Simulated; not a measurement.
**C7H6O: harmonic frequencies at the relaxed geometry from a Python script**

At which frequencies does C7H6O vibrate? The task is harmonic frequencies at the relaxed geometry, for C7H6O. SMILES: O=Cc1ccccc1.

All numbers are computed with an electronic-structure code through its Python package. Level of theory: PBE0/def2-SVP.

**1. The structure**

Bond lengths: O1–C2 1.225 Å, C2–C3 1.477 Å, C3–C4 1.398 Å, C4–C5 1.396 Å, C5–C6 1.396 Å, C6–C7 1.396 Å, C3–C8 1.398 Å, C7–C8 1.395 Å, C2–H9 1.103 Å, C4–H10 1.087 Å, C5–H11 1.087 Å, C6–H12 1.088 Å, C7–H13 1.087 Å, C8–H14 1.088 Å. Angles (14 of 21 angles, heavy atoms first): O1–C2–C3 122.3°, C2–C3–C4 119.3°, C2–C3–C8 120.2°, C4–C3–C8 120.5°, C3–C4–C5 119.6°, C4–C5–C6 120.1°, C5–C6–C7 120.2°, C6–C7–C8 120.0°, C3–C8–C7 119.7°, O1–C2–H9 121.2°, C3–C2–H9 116.5°, C3–C4–H10 121.1°, C5–C4–H10 119.4°, C4–C5–H11 120.1°.

The script reads c7h6o.xyz:

```xyz
14

O     2.81840   -1.46630   -0.13460
C     2.30830   -0.36000   -0.26000
C     0.85790   -0.13710   -0.09600
C     0.34080    1.15210   -0.25300
C    -1.02970    1.36810   -0.09900
C    -1.87560    0.30130    0.20970
C    -1.35590   -0.98450    0.36570
C     0.01290   -1.20660    0.21310
H     2.91740    0.52660   -0.50340
H     0.98880    1.99060   -0.49330
H    -1.44090    2.36760   -0.21930
H    -2.94310    0.47180    0.32920
H    -2.01650   -1.81400    0.60620
H     0.41720   -2.20940    0.33490
```

**2. Script**

c7h6o.py reads:

```python
"""Harmonic frequencies of C7H6O at its relaxed geometry."""

import itertools

import dft as az
from ase.data import atomic_numbers, covalent_radii
import numpy as np


def main() -> None:
    system = az.Crystal.molecule_from_extxyz("c7h6o.xyz")

    base = system.calculation().basis(gaussian="def2-SVP").functional("PBE0")
    symbols = [site.symbol for site in system.cartesian_sites]
    start = np.array([site.position_ang for site in system.cartesian_sites], dtype=float)
    summary = base.relax(force_tolerance=0.003, max_steps=100).run(threads=1, backend="cpu").report
    end = np.array(summary["positions_ang"])

    # pairs closer than 1.2 times the sum of covalent radii, before or after
    radius = [covalent_radii[atomic_numbers[s]] for s in symbols]
    span = lambda where, i, j: np.linalg.norm(where[i] - where[j])
    bonded = [(i, j) for i, j in itertools.combinations(range(len(symbols)), 2) if min(span(start, i, j), span(end, i, j)) < 1.2 * (radius[i] + radius[j])]
    print("pair        before    after (A)")
    for i, j in bonded:
        print(f"{symbols[i]}{i}-{symbols[j]}{j}".ljust(10), f"{span(start, i, j):8.4f} {span(end, i, j):8.4f}")
    for first, second in list(itertools.combinations(bonded, 2)):
        shared = set(first) & set(second)
        if shared and symbols[(j := shared.pop())] != "H":
            i, k = sorted((set(first) | set(second)) - {j})
            u, v = end[i] - end[j], end[k] - end[j]
            angle = np.degrees(np.arccos(np.clip(u @ v / np.linalg.norm(u) / np.linalg.norm(v), -1, 1)))
            print(f"final angle {symbols[i]}{i}-{symbols[j]}{j}-{symbols[k]}{k}: {angle:.2f} deg")

    # frequencies need a stationary point, so they are taken at the relaxed geometry
    minimum = az.Crystal.molecule()
    for symbol, place in zip(symbols, end):
        minimum = minimum.atom(symbol, place.tolist())
    vibrating = (
        minimum.calculation()
        .basis(gaussian="def2-SVP")
        .functional("PBE0")
        .phonons(temperatures=(298.15, 498.15, 100))
    )
    vib = vibrating.run(threads=1, backend="cpu").report["vibrations"]
    sums = vib["harmonic_sums"]
    modes = [m["omega_inv_cm"] for m in sums["modes_at_gamma"] if m["rigid_motion"] == "no"]
    for number, w in enumerate(modes, start=1):
        print(f"mode {number:2d} {w:9.1f} 1/cm {w / 8065.544 * 1000:8.2f} meV")
    print("imaginary modes:", sum(w < 0 for w in modes), " zero-point energy:", round(sums["zero_point_energy_ev"], 4), "eV")
    print("T (K)   F_vib (eV)   S_vib (meV/K)   C_vib (meV/K)")
    for row in zip(sums["temperatures_k"], sums["vibrational_free_energy_ev"], vib["entropy_ev_per_k"], vib["heat_capacity_ev_per_k"]):
        print(f"{row[0]:6.1f} {row[1]:11.4f} {1000 * row[2]:13.4f} {1000 * row[3]:15.4f}")


if __name__ == "__main__":
    main()
```

**3. Running it**

Run with:

```
> python c7h6o.py
```

Q: Predict the main results. Wanted: moves of the relaxation of run 1; energy gained in run 1; last largest force component of run 1; highest frequency; imaginary modes; zero-point energy.

**Answer**, as computed:

```
                             quantity        value
                        runs compared            2
     moves of the relaxation of run 1            5
               energy gained in run 1     0.037 eV
last largest force component of run 1  0.0014 eV/Å
                    highest frequency    3232 cm⁻¹
                      imaginary modes            0
                    zero-point energy     3.014 eV
```

In words: In CPU time, run 2 (phonons) cost about 8.6 times as much as run 1 (relaxation). The relaxed geometry gives a rotational constant A of 5238 MHz for the commonest isotopes; measured is 5234.4 MHz (“Automated, context-free assignment of asymmetric rotor microwave spectra”, 2018, arxiv:1812.06221), a miss of +0.1 %. Ground-state constants hold zero-point motion. Run 1: The relaxation took 5 moves; the largest shift is 0.028 Å, of atom 1 (O). All frequencies are real, so the geometry is a minimum. The values are harmonic; measured fundamentals also hold anharmonic shifts, mostly downward for stretches. The frequencies are harmonic and unscaled, in a modest basis. The result belongs to the one conformer reached from this start, and soft torsions count as harmonic oscillators.

**Sources of the measured values.**

From “Automated, context-free assignment of asymmetric rotor microwave spectra”, 2018, arxiv:1812.06221, for the gas of C7H6O: rotational constant 5234.4 MHz.

Run times: 3 timed runs behind this (inputs of 14 atoms) needed 76 s to 12 min of wall time each, on one thread of Arm Neoverse V1. The hosts were shared, and the program was a development build.
